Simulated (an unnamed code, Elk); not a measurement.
unnamed-code LAPW against Elk on Sn

```xyz
1
Lattice="-2.0292 2.0292 1.6608 2.0292 -2.0292 1.6608 2.0292 2.0292 -1.6608" Properties=species:S:1:pos:R:3 pbc="T T T"
Sn    0.0000    0.0000    0.0000
```

The cell is the one relaxed in the Materials Project (mp-55), not relaxed further here; entries there can be hypothetical.

No spin–orbit coupling, which matters for the heavy atoms here.

Levels of theory: DFT, PBE, all-electron LAPW, scalar-relativistic (unnamed code); DFT, PBE, all-electron APW+lo, Dirac cores, scalar-relativistic bands (Elk 11.2.3 with local patches).

For LAPW: a Γ-centred 16×16×16 k mesh, Fermi–Dirac smearing of 0.05 eV, basis error target 1 meV/atom, no spin polarisation. Elk uses a Γ-centred 13×13×13 k mesh, Fermi–Dirac smearing of 0.0816 eV, R·Kmax = 8 on the mean sphere radius, lmax = 10.

Levels are in eV from the Fermi level of each run, named by the unnamed code's filling and matched by band index.

| quantity | unnamed code | Elk | difference |
| --- | --- | --- | --- |
| third level below zero at M (-0.500, 0.500, 0.500) | -3.410 | -3.479 | -0.069 |
| highest filled level at M (-0.500, 0.500, 0.500) | -1.580 | -1.653 | -0.073 |
| lowest empty level at M (-0.500, 0.500, 0.500) | 2.510 | 2.445 | -0.065 |
| third level below zero at Z (0.417, 0.417, -0.417) | -1.146 | -1.219 | -0.073 |
| highest filled level at Z (0.417, 0.417, -0.417) | -0.016 | -0.087 | -0.071 |
| third level below zero at P (0.250, 0.250, 0.250) | -2.167 | -2.238 | -0.071 |
| highest filled level at P (0.250, 0.250, 0.250) | -0.908 | -0.978 | -0.070 |

**Question.** How closely do the listed levels (all under 8 eV) agree, and where least?

**Answer.** On average within 70 meV; the largest difference is 73 meV, for the highest filled level at M (-0.500, 0.500, 0.500). Mesh, smearing or basis can differ between the runs, so the differences give a measure of numerical error and don't rank the programs.

Wall time: unnamed code, 34 s, on one thread (processor not recorded). Time covers all that its run computed. The unnamed code was a development build.
